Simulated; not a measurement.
Here are 5 structures of InP, each relaxed with r2SCAN (a plane-wave code). Computed values for non-magnetic cells; some structures come from databases, others from prototypes and may be hypothetical.

- 4H polytype: the symmetry is P6_3mc (No. 186, hexagonal); a = 4.174 Å, c = 13.664 Å in the conventional setting, 25.77 Å³ an atom. Around In lie 4 P at 2.56 Å; around P lie 4 In at 2.56 Å.
- CsCl type: it is cubic, Pm-3m (No. 221); a = 3.413 Å in the conventional setting, 19.89 Å³ an atom. Around In lie 8 P at 2.96 Å; around P lie 8 In at 2.96 Å.
- h-MgO type: space group P6_3/mmc (No. 194), hexagonal; a = 4.393 Å, c = 5.973 Å in the conventional setting, 24.96 Å³ an atom. Around In lie 5 P at 2.54–2.99 Å; around P lie 5 In at 2.54–2.99 Å.
- wurtzite: the symmetry is P6_3mc (No. 186, hexagonal); conventional cell a = 4.170 Å, c = 6.845 Å, 25.77 Å³ an atom. In has 4 P at 2.56 Å; P has 4 In at 2.56 Å.
- zincblende: the symmetry is F-43m (No. 216, cubic); a = 5.908 Å in the conventional setting, 25.77 Å³ an atom. In is surrounded by 4 P at 2.56 Å; P is surrounded by 4 In at 2.56 Å.

(1) Which is lowest in energy with r2SCAN, and by how much?

(2) What gaps does r2SCAN give on these cells?

(3) What gaps does PBE give on these cells?

Results:

(1) With r2SCAN the two lowest, zincblende and 4H polytype, differ by 2 meV an atom, less than the 20 meV that these k meshes can be trusted to. Other structures, not computed here, could lie lower. In meV an atom: zincblende, 0; 4H polytype, 2; wurtzite, 4; h-MgO type, 274; CsCl type, 764.

(2) 4H polytype: 1.06 d (Γ); CsCl type: none (overlap 2.69); h-MgO type: none (overlap 0.77); wurtzite: 1.10 d (Γ); zincblende: 1.03 d (Γ) (eV; d direct, i indirect).

(3) 4H polytype: 0.62 d (Γ); CsCl type: none (overlap 2.74); h-MgO type: none (overlap 0.83); wurtzite: 0.65 d (Γ); zincblende: 0.59 d (Γ) (eV; d direct, i indirect).

Spin-orbit coupling is left out, which matters wherever the heavy atoms make up the band edges.

Where bands overlap the cell is a metal at that level, and these k meshes limit energies, forces and stress.

Cost: 25 timed runs behind this (inputs of 2 to 8 atoms) took 1.2 s to 1.9 min of wall time each (median 12 s), on 2 to 4 threads of various AMD EPYC, Arm Neoverse and Intel Xeon processors (where recorded). For example: PBE band structure (6 runs), 1.2 to 23 s each; PBE relaxation (5 runs), 2.9 to 52 s each; r2SCAN single point (5 runs), 2.2 to 27 s each; r2SCAN relaxation (6 runs), 4.2 s to 1.7 min each. The times give a sense of scale, and aren't a controlled comparison. Some hosts were shared with other jobs. The program was a development build.
